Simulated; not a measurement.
## SnO2 with Zr replacing Sn: do the settings matter for the field gradients?

Cell: a supercell of SnO2 (rutile type, P4_2/mnm) built from a measured structure from the Crystallography Open Database (COD), with all atoms left at the host's positions.

```cif
data_ZrSn7O16
_symmetry_space_group_name_H-M 'Fmmm'
_symmetry_Int_Tables_number 69
_cell_length_a 6.3730
_cell_length_b 13.4011
_cell_length_c 13.4011
_cell_angle_alpha 90.000
_cell_angle_beta 90.000
_cell_angle_gamma 90.000
loop_
_atom_site_label
_atom_site_type_symbol
_atom_site_symmetry_multiplicity
_atom_site_Wyckoff_symbol
_atom_site_fract_x
_atom_site_fract_y
_atom_site_fract_z
Zr Zr 4 a 0.0000 0.0000 0.0000
Sn2 Sn 4 b 0.5000 0.0000 0.0000
Sn3 Sn 8 c 0.0000 0.7500 0.7500
Sn5 Sn 8 d 0.7500 0.0000 0.7500
Sn7 Sn 8 e 0.7500 0.2500 0.0000
O9 O 8 i 0.0000 0.0000 0.8465
O10 O 8 i 0.5000 0.0000 0.8465
O11 O 16 m 0.0000 0.7500 0.5965
O13 O 16 k 0.7500 0.8465 0.7500
O15 O 16 o 0.7500 0.0964 0.0000
```

One atom of each set is listed; the run and its k-mesh use a cell of 24 atoms with edges of 7.42, 7.42, 7.42 Å.

Reference run. Computed with an electronic-structure code: DFT, PBE, plane waves and PAW, scalar-relativistic, 420 eV cutoff, Γ-centred 4×4×4 k-points, Fermi–Dirac smearing 0.01 eV.

(1) The input is changed as follows: `hamiltonian.xc`: pbe → pbesol. What happens to V_zz (10²¹ V/m²) and η?

## Answers

(1) 

```json
{"site": "Zr", "V_zz reference": "8.66", "η reference": "0.74", "V_zz changed": "8.53", "η changed": "0.73"}
{"site": "Sn2", "V_zz reference": "-3.46", "η reference": "0.88", "V_zz changed": "-3.37", "η changed": "0.88"}
{"site": "Sn3", "V_zz reference": "-5.50", "η reference": "0.96", "V_zz changed": "-5.48", "η changed": "0.97"}
{"site": "Sn5", "V_zz reference": "-6.25", "η reference": "0.86", "V_zz changed": "-6.23", "η changed": "0.86"}
{"site": "Sn7", "V_zz reference": "-5.66", "η reference": "1.00", "V_zz changed": "5.65", "η changed": "1.00"}
{"site": "O9", "V_zz reference": "-7.19", "η reference": "0.79", "V_zz changed": "-7.11", "η changed": "0.80"}
{"site": "O10", "V_zz reference": "-10.47", "η reference": "0.07", "V_zz changed": "-10.40", "η changed": "0.06"}
{"site": "O11", "V_zz reference": "-10.50", "η reference": "0.11", "V_zz changed": "-10.44", "η changed": "0.10"}
{"site": "O13", "V_zz reference": "-10.45", "η reference": "0.10", "V_zz changed": "-10.38", "η changed": "0.10"}
{"site": "O15", "V_zz reference": "7.29", "η reference": "0.76", "V_zz changed": "7.26", "η changed": "0.74"}
```

The largest change of V_zz along a kept axis is on Zr, from 8.66 to 8.53. In per cent, |V_zz| changes by -1 on Zr, -3 to 0 on Sn, -1 to 0 on O (all sites that start above 0.5, bar those whose gradient vanishes or changes sign or whose main axis turns by over 40°). On Sn7 the largest principal value lies along another axis in the second run, so the two V_zz can't be compared directly. Its pressure is 6 GPa, against 13 GPa in the reference run. SCF iterations: 8 and 8.

On the reference run: The defect repeats with the cell of 24 atoms, so it feels its images: sites between two images don't show the values beside a lone defect, and zeros or small values of η there can come from the images' arrangement. O and Sn carry a gradient in the pure host already, so the values there aren't the defect's effect alone. Without spin–orbit coupling (the program notes it for Sn and Zr) the gradients can shift by some per cent, and by up to a factor of two, as the program warns. The cell keeps the host's lattice, where the PBE pressure is 13 GPa. The neighbours have not yet relaxed around the defect (largest force 0.71 eV/Å), so a real crystal will differ.

Two timed runs behind this (inputs of 24 atoms) took 53 s of wall time each, on one thread of Arm Neoverse V2. Launch command: `dft run input.yaml --threads 1 --pin off --max-ram 3072MiB --backend cpu --events-out ev --progress --plain --runs-dir out`. The machines were shared with other jobs. The program was a development build.
